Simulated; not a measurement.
Crystal: LaCo2P2.

```
CELL_PARAMETERS angstrom
-1.90019 1.90019 5.50705
1.90019 -1.90019 5.50705
1.90019 1.90019 -5.50705
ATOMIC_POSITIONS crystal
La 0.00000 0.00000 0.00000
Co 0.25000 0.75000 0.50000
Co 0.75000 0.25000 0.50000
P 0.64965 0.64965 0.00000
P 0.35035 0.35035 0.00000
```

The cell is a database's computed one.

```yaml
Program: an electronic-structure code
Task: relaxation of cell and atoms
Functional: PBEsol
Potentials_or_basis: built-in PAW
Cutoff: "420 eV (not typed: the program's choice for these potentials)"
k_mesh: 10 × 10 × 10
Occupations: fermi-dirac, width 0.05 eV
Spin: collinear spin, ferromagnetic start
Starting_moments: "[0.0, 2.0, 2.0, 0.0, 0.0] μB"
```

At the start: volume 15.91 Å³/atom.

**Question.** Where does the relaxation end?

**Answer.** It ends after 9 steps and the volume is 15.39 Å³/atom (-3.3 %); space group I4/mmm (No. 139, to 0.05 Å); moment 0.62 μB per cell.

Step by step:
| step | energy change (eV) | largest force (eV/Å) | volume (Å³) |
| --- | --- | --- | --- |
| 1 | 0.0000 | 0.2948 | 79.54 |
| 2 | -0.0170 | 0.2429 | 74.72 |
| 3 | -0.0454 | 0.0117 | 76.92 |
| 4 | -0.0472 | 0.0046 | 76.95 |
| 5 | -0.0517 | 0.0157 | 76.95 |
| 6 | -0.0519 | 0.0020 | 76.93 |
| 7 | -0.0520 | 0.0033 | 76.88 |
| 8 | -0.0520 | 0.0016 | 76.93 |
| 9 | -0.0514 | 0.0017 | 76.93 |

Final structure:
```cif
data_structure
_symmetry_space_group_name_H-M 'P 1'
_symmetry_Int_Tables_number 1
_cell_length_a 6.1947
_cell_length_b 6.1947
_cell_length_c 6.1947
_cell_angle_alpha 145.232
_cell_angle_beta 145.232
_cell_angle_gamma 49.988
_cell_volume 76.93
loop_
_atom_site_label
_atom_site_type_symbol
_atom_site_fract_x
_atom_site_fract_y
_atom_site_fract_z
_atom_site_occupancy
La1 La 0.00000 0.00000 0.00000 1
Co1 Co 0.25000 0.75000 0.50000 1
Co2 Co 0.75000 0.25000 0.50000 1
P1 P 0.64601 0.64601 0.00000 1
P2 P 0.35399 0.35399 0.00000 1
```

Caveat: the plane-wave basis is chosen anew once the cell has moved, so the energies of steps on either side of that aren't comparable; the PAW data sets come from PBE, with cores solved anew for the run's functional, which leaves a small shift of forces and pressure.

Timing: the PBEsol cell relaxation behind this (5 atoms in its input) needed 3.9 min on 2 threads of Arm Neoverse V2, with a peak memory of 0.7 GiB. The command was `dft run input.yaml --threads 2 --pin off --max-ram 5632MiB --backend cpu --events-out ev --progress --plain --runs-dir out`. The host was shared, so the time is rough. The program was a development build.
